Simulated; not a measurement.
**TiO: moving Ti off its site**

TiO, P-62m, a = 4.958 Å, c = 2.836 Å. This isn't the usual stable structure of the compound. The program: PBEsol, PAW, 420 eV, Γ-centred 12×12×16 mesh on 6 atoms, Gaussian smearing 0.15 eV; no spin polarisation.

```
Ti O
1.0
     4.95844    0.00000    0.00000
    -2.47922    4.29413    0.00000
     0.00000    0.00000    2.83597
Ti O
3 3
Direct
  0.66667 0.33333 0.50000
  0.33333 0.66667 0.50000
  0.00000 0.00000 0.00000
  0.60529 0.60529 0.00000
  0.39471 0.00000 0.00000
  0.00000 0.39471 0.00000
```

Atom 3 (Ti) moves by x along the unit vector (0.000, 0.000, 1.000), with its periodic images; all else is held. y is the free energy of the cell over the start, F the force along the path summed over the moved atoms.

| x (Å) | y (meV) | F (eV/Å) |
| --- | --- | --- |
| -0.300 | ? | ? |
| -0.180 | 150.0 | 1.65 |
| -0.060 | 16.8 | 0.56 |
| 0.000 | 0.0 | 0.00 |
| 0.120 | 67.0 | -1.11 |
| 0.240 | 264.4 | -2.16 |

Fit y = c2 x² + c3 x³ + c4 x⁴ to the energies of the other rows, give the force constant, and predict energy and force of the missing row.

Least squares on the rows shown. y = 4674.1 x² − 8.5104 x³ − 1419.0 x⁴. The force constant is 2 c2 = 9.35 eV/Å² (for all images moving together, not for a lone atom). The force −dy/dx at the missing row is 2.65 eV/Å (computed 2.63). At x = -0.300 the fit asked for gives 409.4 meV. The run gave 408.3 meV, so the fit is 1.1 meV too high, a small miss on the scale of the series. The form still works here, 29 % of the fitted range beyond its end.

Spin polarisation was left out, and a magnetic state may lie lower.

Cost: 6 runs of about 4.8 core-minutes in all, on Arm Neoverse V1 (shared hosts).